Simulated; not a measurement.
AlPd₅I₂, settings compared

Run with:

```bash
dft run input.yaml --threads 1 --pin off --max-ram 2560MiB --backend cpu --events-out ev --progress --plain --runs-dir out
```

The input file (plane waves):

```yaml
crystal:
  lattice:
    - [0.0, 4.01128, 0.0]
    - [4.01128, 0.0, 0.0]
    - [2.00564, 2.00564, -9.681223]
  atoms:
    - { symbol: Pd, position: [0.0, 0.0, 0.0] }
    - { symbol: I, position: [0.18277, 0.18277, 0.63446] }
    - { symbol: I, position: [0.81723, 0.81723, 0.36554] }
    - { symbol: Pd, position: [0.58894, 0.08894, 0.82212] }
    - { symbol: Pd, position: [0.08894, 0.58894, 0.82212] }
    - { symbol: Pd, position: [0.41106, 0.91106, 0.17788] }
    - { symbol: Pd, position: [0.91106, 0.41106, 0.17788] }
    - { symbol: Al, position: [0.5, 0.5, 0.0] }
  symmetry: { tolerance: 0.0003 }
kpoints:
  mp_grid: { grid: [5, 5, 5], shift: [0, 0, 0] }
magnetization:
  spin_polarized: false
scf:
  occupations: { method: fermi_dirac }
hamiltonian:
  pseudopotentials: { kind: paw }
  xc: pbe
basis:
  ecutwfc: 420
output:
  forces: true
  stress: true
  eigenvalues: true
```

Origin of the cell: a database entry, scaled a little.

The smearing width isn't typed, so it takes its default of 0.1 eV.

Output of this run (shortened):

```
SCF iter   1: F=—  HF=-50430.703160 eV  Δρ=3.03e-3  dr2=1.83e-2  defer=23
SCF iter   2: F=—  HF=-50430.707379 eV  Δρ=2.33e-3  dr2=1.40e-2  defer=34
SCF iter   3: F=—  HF=-50430.705293 eV  Δρ=4.37e-4  dr2=3.72e-4  defer=34
SCF iter   4: F=—  HF=-50430.705283 eV  Δρ=1.37e-4  dr2=3.98e-5  defer=34
SCF iter   5: F=—  HF=-50430.705201 eV  Δρ=4.07e-5  dr2=3.38e-6  defer=34
SCF iter   6: F=—  HF=-50430.705201 eV  Δρ=1.68e-5  dr2=8.72e-7  defer=34
SCF iter   7: F=-50430.705201 eV  HF=-50430.705201 eV  Δρ=5.13e-6  dr2=4.00e-8
SCF 1 converged in 7 iterations: F = -50430.705201 eV  dr2 = 4.00e-8
SCF converged after 7 iterations
Free energy (F): -50430.705201 eV
Harris-Foulkes:  -50430.705201 eV  (|F-HF|=1.69e-8)
Internal energy: -50430.622365 eV  (E = F + TS)
E sigma→0 (E₀):  -50430.663783 eV
Entropy (-TS):   -0.082836 eV (-10.354 meV/atom)
Fermi energy:    14.269747 eV
--- Per-component energies (eV) ---
  E_band       = -1709.220343
  E_kinetic    = 2985.361245
  E_local      = -19174.564416  (includes V_loc(G=0)·N_el)
  E_nonlocal   = 915.808022
  E_hartree    = 8702.221754
  E_xc         = -1144.605568
  E_vxc        = -1351.759565  (∫ρ·V_xc dr)
  E_paw        = -28854.221741  (= ΣΔE_a)
  E_vpaw       = -2488.515808  (= ΣTr[D̂ρ^β])
  E_aug_tail   = 0.000913  (compensation charges beyond the density's cutoff)
  E_ewald      = -13860.622574
  E_smearing   = -0.082836  (= −TS)
  Σ components = -50430.705201   (vs F -50430.705201, Δ=0.00e0)
--- Forces (eV/Å), atoms counted from 1 ---
  atom   1  Pd     0.000000    -0.000000    -0.000000
  atom   2  I     -0.000000     0.000000     0.602753
  atom   3  I      0.000000     0.000000    -0.602753
  atom   4  Pd     0.000000     0.000000     0.300735
  atom   5  Pd     0.000000    -0.000000     0.300735
  atom   6  Pd    -0.000000     0.000000    -0.300735
  atom   7  Pd    -0.000000     0.000000    -0.300735
  atom   8  Al     0.000000     0.000000     0.000000
  max |Σ_I F_I| component: 1.11e-16 eV/Å
--- Stress (GPa, compression-positive) ---
        7.688272       0.000000      -0.000000
        0.000000       7.688272       0.000000
       -0.000000       0.000000       8.883433
  P = ⅓ Tr σ = 8.0867 GPa (80.867 kbar)
```

The same input was run again with these changes:

1. `scf.occupations.method` fermi_dirac → methfessel_paxton; `scf.occupations.width` default → 0.005
2. `hamiltonian.pseudopotentials` { kind: paw } → { kind: nc, accuracy: standard }; `scf.initial_density.chi_scale` default → 0.3
3. `kpoints.mp_grid.grid` [5, 5, 5] → [2, 2, 2]; `scf.mixing.algorithm` default → broyden; `scf.mixing.beta` default → 0.1
4. `crystal.atoms[0].symbol` Pd → pd; `scf.max_iter` default → 60

| run | end | SCF iterations | P (GPa) | max force component (eV/Å) | moment (μB) | ΔE(σ→0) (meV/atom) |
| --- | --- | --- | --- | --- | --- | --- |
| base | converged | 7 | 8.09 | 0.603 | – | 0 |
| 1 | converged | 12 | 8.01 | 0.594 | – | -0.52 |
| 2 | converged | 10 | 8.86 | 0.652 | – | – |
| 3 | converged | 12 | 7.66 | 0.309 | – | 71.92 |
| 4 | input refused | 0 | – | – | – | – |

Energies are compared only where functional, datasets, charge and starting cell are the same.

Not properties of the system: run 3 (too coarse or loose: `kpoints.mp_grid.grid` = [2, 2, 2]).

Caveats of the base run: no moments, though an odd count or open d shells may carry them; no spin-orbit coupling, though heavy elements are present; the k mesh is coarse if the cell is a metal.

Run 2: the cutoff lies below the datasets' advice.

Time of the base run: 13 s on 1 thread of Arm Neoverse V1, on a shared host, peak memory 0.48 GiB, from the program's own first density.
